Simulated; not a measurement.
ZnO (P6_3mc): PBEsol against LDA and r²SCAN

```
CELL_PARAMETERS angstrom
3.23006 0.00000 0.00000
-1.61503 2.79731 0.00000
0.00000 0.00000 5.21422
ATOMIC_POSITIONS crystal
Zn 0.33333 0.66667 0.50003
Zn 0.66667 0.33333 0.00003
O 0.66667 0.33333 0.37898
O 0.33333 0.66667 0.87898
```

This cell (11.78 Å³ an atom) was relaxed by PAW under PBEsol, and each functional gets its own cell relaxed so. Quantity: elastic moduli (Hill averages, relaxed ions; θ_D from sound speeds over directions).

Runs: (1) PBEsol, all-electron LAPW, scalar-relativistic; k mesh 8×8×4, strains of ±0.008, fixed occupations, basis error target 1 meV/atom. (2) LDA, all-electron LAPW, scalar-relativistic; k mesh 8×8×4, strains of ±0.005, fixed occupations, basis error target 1 meV/atom. (3) r²SCAN, all-electron LAPW, scalar-relativistic; k mesh 8×8×4, strains of ±0.003, fixed occupations, basis error target 0.5 meV/atom.

Under PBEsol: B = 145 GPa, G = 40.7 GPa, C11 = 203 GPa, C33 = 216 GPa, C44 = 36.4 GPa, ν = 0.372, θ_D = 393 K.

Q: Which way does LDA move the volume, and by how much?

A: a = 3.187, c = 5.152 Å, 11.33 Å³ an atom: 3.8 % smaller.

Q: What does LDA give for these quantities?

A: 

```csv
quantity,PBEsol,LDA,change
B,145 GPa,162 GPa,+12 %
G,40.7 GPa,42.7 GPa,+5 %
C11,203 GPa,222 GPa,+9 %
C33,216 GPa,239 GPa,+11 %
C44,36.4 GPa,38.0 GPa,+4 %
ν,0.372,0.379,+2 %
θ_D,393 K,399 K,+2 %
```

Q: Which way does r²SCAN move the volume, and by how much?

A: a = 3.235, c = 5.211 Å, 11.81 Å³ an atom: 0.3 % larger.

Q: What does r²SCAN give for these quantities?

A: 

```csv
quantity,PBEsol,r²SCAN,change
B,145 GPa,150 GPa,+4 %
G,40.7 GPa,42.2 GPa,+4 %
C11,203 GPa,210 GPa,+4 %
C33,216 GPa,221 GPa,+2 %
C44,36.4 GPa,38.2 GPa,+5 %
ν,0.372,0.371,under 1 %
θ_D,393 K,400 K,+2 %
```

Keep in mind: constants at zero field, no piezoelectric stiffening.

Wall-clock times with 4 atoms in the input: LDA elastic-constant run, 11 min on one thread of AMD EPYC 9R45 (Zen 5); PBEsol elastic-constant run, 21 min on 2 threads of Arm Neoverse V1; r2SCAN elastic-constant run, 27 min on 2 threads of Arm Neoverse V2. Launch command of the longest: `dft run input.yaml --threads 2 --pin off --max-ram 5120MiB --backend cpu --events-out ev --progress --plain --runs-dir out`. The times give a sense of scale, and aren't a controlled comparison. The hosts were shared, so the times are rough. The program was a development build.
